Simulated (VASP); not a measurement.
Something may be wrong with this VASP 6.6.1 calculation of HgS.

Contents of POSCAR:

```
HgS
1.0
    0.0000000000      5.5290600000      5.5290600000
    5.5290600000      0.0000000000      5.5290600000
    5.5290600000      5.5290600000      0.0000000000
Hg S
1 1
Direct
    0.0000000000      0.0000000000      0.0000000000
    0.7500000000      0.7500000000      0.7500000000
```

Contents of INCAR.step1:

```
PREC     = Accurate       # precision mode
ENCUT    = 520            # plane-wave cutoff, eV
EDIFF    = 1E-7           # SCF threshold, eV
ISMEAR   = -1             # smearing method
SIGMA    = 0.05           # smearing width, eV
LREAL    = False          # projectors in reciprocal space
LASPH    = True           # aspherical terms in the spheres
NELM     = 99             # most SCF steps
ALGO     = Fast           # electronic algorithm
ISIF     = 2              # what is computed and relaxed
LWAVE    = False          # write WAVECAR
LCHARG   = True           # write CHGCAR
GGA      = PE             # functional
```

KPOINTS.step1

```
regular mesh
0
Gamma
  3 3 3
```

File INCAR.step2:

```
PREC     = Accurate       # precision mode
ENCUT    = 520            # plane-wave cutoff, eV
EDIFF    = 1E-7           # SCF threshold, eV
ISMEAR   = 0              # smearing method
SIGMA    = 0.05           # smearing width, eV
LREAL    = False          # projectors in reciprocal space
LASPH    = True           # aspherical terms in the spheres
NELM     = 99             # most SCF steps
ALGO     = Fast           # electronic algorithm
ISIF     = 2              # what is computed and relaxed
LWAVE    = False          # write WAVECAR
LCHARG   = False          # write CHGCAR
GGA      = PE             # functional
ICHARG   = 11             # starting density
```

Contents of KPOINTS.step2:

```
path GXWKGLUWLK,UX
15
line-mode
reciprocal
 0.0000000000  0.0000000000  0.0000000000  G
 0.5000000000  0.0000000000  0.5000000000  X

 0.5000000000  0.0000000000  0.5000000000  X
 0.5000000000  0.2500000000  0.7500000000  W

 0.5000000000  0.2500000000  0.7500000000  W
 0.3750000000  0.3750000000  0.7500000000  K

 0.3750000000  0.3750000000  0.7500000000  K
 0.0000000000  0.0000000000  0.0000000000  G

 0.0000000000  0.0000000000  0.0000000000  G
 0.5000000000  0.5000000000  0.5000000000  L

 0.5000000000  0.5000000000  0.5000000000  L
 0.6250000000  0.2500000000  0.6250000000  U

 0.6250000000  0.2500000000  0.6250000000  U
 0.5000000000  0.2500000000  0.7500000000  W

 0.5000000000  0.2500000000  0.7500000000  W
 0.5000000000  0.5000000000  0.5000000000  L

 0.5000000000  0.5000000000  0.5000000000  L
 0.3750000000  0.3750000000  0.7500000000  K

 0.6250000000  0.2500000000  0.6250000000  U
 0.5000000000  0.0000000000  0.5000000000  X
```

Potentials or basis: VASP PAW PBE potentials, release 64 (Hg, S).

Run with:

```console
$ cat potpaw_PBE.64/Hg/POTCAR potpaw_PBE.64/S/POTCAR > POTCAR
$ cp INCAR.step1 INCAR
$ cp KPOINTS.step1 KPOINTS
$ mpirun -np 1 vasp_std > vasp.out
$ cp INCAR.step2 INCAR
$ cp KPOINTS.step2 KPOINTS
$ mpirun -np 1 vasp_std > vasp.out
```

OUTCAR:

```text
PREC = Accurate
   ENCUT = 520
   EDIFF = 1E-7
   ISMEAR = 0
   LREAL = False
   LASPH = True
   NELM = 99
   ISIF = 2
   GGA = PE
   ICHARG = 11

 ion  position               nearest neighbor table
   1  0.000  0.000  0.000-
   2  0.750  0.750  0.750-

  LATTYP: Found a face centered cubic cell.
 ALAT       =    11.0581200000

[... 175 lines left out ...]

------------------------ aborting loop because hard stop was set ---------------------------------------

  FORCE on cell =-STRESS in cart. coord.  units (eV):
  Direction    XX          YY          ZZ          XY          YZ          ZX
  --------------------------------------------------------------------------------------
  -------------------------------------------------------------------------------------
  Total       -0.9902837     -0.9902837     -0.9902837      0.0000000     -0.0000000      0.0000000
  in kB       -4.6933866     -4.6933866     -4.6933866      0.0000000     -0.0000000      0.0000000
  external PRESSURE =      -4.6933866 kB  Pullay stress =       0.0000000 kB

 VOLUME and BASIS-vectors are now :
 -----------------------------------------------------------------------------
  energy-cutoff  :      520.00
  volume of cell :      338.05
      direct lattice vectors                 reciprocal lattice vectors
     0.000000000  5.529060000  5.529060000    -0.090431285  0.090431285  0.090431285
     5.529060000  0.000000000  5.529060000     0.090431285 -0.090431285  0.090431285
     5.529060000  5.529060000  0.000000000     0.090431285  0.090431285 -0.090431285

 POSITION                                       TOTAL-FORCE (eV/Angst)
 -----------------------------------------------------------------------------------
      0.00000      0.00000      0.00000        -0.000000      0.000000      0.000000
      8.29359      8.29359      8.29359         0.000000     -0.000000     -0.000000
 -----------------------------------------------------------------------------------
    total drift:                                0.000000      0.000000      0.000000

  FREE ENERGIE OF THE ION-ELECTRON SYSTEM (eV)
  ---------------------------------------------------
  free  energy   TOTEN  =        -0.2675373169 eV

  energy  without entropy=       -0.2280556445  energy(sigma->0) =       -0.24779648
```

On the terminal:

```text
POSCAR found type information on POSCAR HgS
 POSCAR found :  2 types and       2 ions
 scaLAPACK will be used
[... 28 lines left out ...]

 soft stop encountered!  aborting job ...
 deleting file STOPCAR
```

Task: What happened, and what is wrong with the input?

Result: The calculation hadn't finished when its time ran out. The input holds a flaw that was put in on purpose: cell typed in bohr.

The PBE band structure behind this (2 atoms in its input) was stopped at its time limit after 6.6 min of wall time on one MPI rank of AMD EPYC 9R14 (Zen 4). The host was shared with other jobs, which can slow a run.
